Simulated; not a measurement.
**CuWO4: the effect of functional**

The system is CuWO4.

```
W Cu O
1.0
     4.69640    0.00000    0.00000
     0.20748    4.86918    0.00000
     0.73154    0.13478    5.78104
W Cu O
2 2 8
Direct
  0.98340 0.26700 0.82550
  0.01660 0.73300 0.17450
  0.50380 0.23620 0.33790
  0.49620 0.76380 0.66210
  0.21550 0.05120 0.09640
  0.78450 0.94880 0.90360
  0.27070 0.09560 0.61410
  0.72930 0.90440 0.38590
  0.77570 0.43240 0.12310
  0.22430 0.56760 0.87690
  0.75190 0.41710 0.64440
  0.24810 0.58290 0.35560
```

Alike in all runs:

| Quantity | Value |
| --- | --- |
| Program | unnamed code |
| Task | band structure |
| Potentials or basis | all-electron LAPW, scalar-relativistic |
| Cutoff | 587 eV (chosen from the basis error) |
| Basis error allowed | 0.002 eV/atom |
| k mesh | 6 × 6 × 5 |
| Occupations | fermi-dirac, width 0.05 eV |
| Spin | no spin polarisation |

| functional | pressure (GPa) | largest force (eV/Å) |
| --- | --- | --- |
| LDA | ? | ? |
| PBEsol | -0.1 | 3.02 |
| r2SCAN | 0.2 | 3.12 |

**Question.** What does the run with functional LDA give?

**Answer.** Pressure -6.1 GPa; largest force 3.00 eV/Å.

Caveats: the run has no spin polarisation; forces of over 1 eV/Å show positions far from the minimum, so gaps and moduli don't describe the material at rest.

Wall times with 12 atoms in the input: PBEsol band structure, 2.1 min; LDA band structure, 2.1 min; r2SCAN band structure, 2.2 min. They ran on 8 threads of Intel Xeon 6975P-C (Granite Rapids). This isn't a like-for-like benchmark. The hosts were shared, so the times are rough. The program was a development build.
